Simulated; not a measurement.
Density of states of CsAu (Pm-3m, a = 4.275 Å, b = 4.275 Å, c = 4.275 Å, α = 90.00°, β = 90.00°, γ = 90.00°), in states per eV and primitive cell, averaged over bins of 0.5 eV. Computed with DFT r2SCAN, scalar-relativistic, plane waves, PAW.

Settings: cutoff 500 eV, Γ-centred mesh 6×6×6 on the computed 2-atom cell, Gaussian smearing of 0.02 eV; no spin polarisation.

The cell is relaxed at this level. The states (both spins) are summed by tetrahedra on a 9×9×9 mesh at the self-consistent density. Energies are bin centres; the table starts no lower than −8 eV and ends at 6 eV, or lower where the solved bands end.

The gap is 1.32 eV at this level, with the zero inside it.

| E − E_F (eV) | total | Au 5d | Au 6s | Cs 6s | Cs 5p |
| --- | --- | --- | --- | --- | --- |
| -3.30 | 3.56 | 3.19 | 0.23 | 0.09 | 0.01 |
| -2.80 | 16.80 | 16.19 | 0.28 | 0.14 | 0.11 |
| -2.30 | 0.78 | 0.13 | 0.42 | 0.16 | 0.05 |
| -1.80 | 2.57 | 0.28 | 2.00 | 0.15 | 0.09 |
| -1.30 | 0.26 | 0.01 | 0.23 | 0.00 | 0.00 |
| -0.80 | 0.02 | 0.00 | 0.02 | 0.00 | 0.00 |
| -0.30 | 0.00 | 0.00 | 0.00 | 0.00 | 0.00 |
| 0.20 | 0.00 | 0.00 | 0.00 | 0.00 | 0.00 |
| 0.70 | 0.01 | 0.00 | 0.00 | 0.01 | 0.00 |
| 1.20 | 0.30 | 0.00 | 0.02 | 0.20 | 0.00 |
| 1.70 | 1.09 | 0.01 | 0.05 | 0.48 | 0.01 |
| 2.20 | 2.21 | 0.02 | 0.11 | 0.93 | 0.02 |
| 2.70 | 1.31 | 0.01 | 0.07 | 0.25 | 0.00 |
| 3.20 | 1.51 | 0.01 | 0.04 | 0.05 | 0.00 |
| 3.70 | 1.95 | 0.01 | 0.01 | 0.03 | 0.00 |
| 4.20 | 1.58 | 0.00 | 0.04 | 0.12 | 0.00 |
| 4.70 | 3.22 | 0.01 | 0.03 | 0.10 | 0.00 |
| 5.20 | 1.74 | 0.00 | 0.01 | 0.04 | 0.00 |
| 5.70 | 0.84 | 0.00 | 0.01 | 0.02 | 0.00 |

The columns after the total are the main Löwdin projections on the occupied valence shells of the potentials; 1 other is left out. The rest of the total lies in those, in shells that are empty in the free atom, which aren't projected, and between the atoms.

Spin-orbit coupling is left out, which matters for the bands of heavy elements.

Cost: 1 run of about 0.77 core-minutes, on Intel Xeon Processor @ 2.50GHz (Skylake/Cascade Lake) (shared hosts).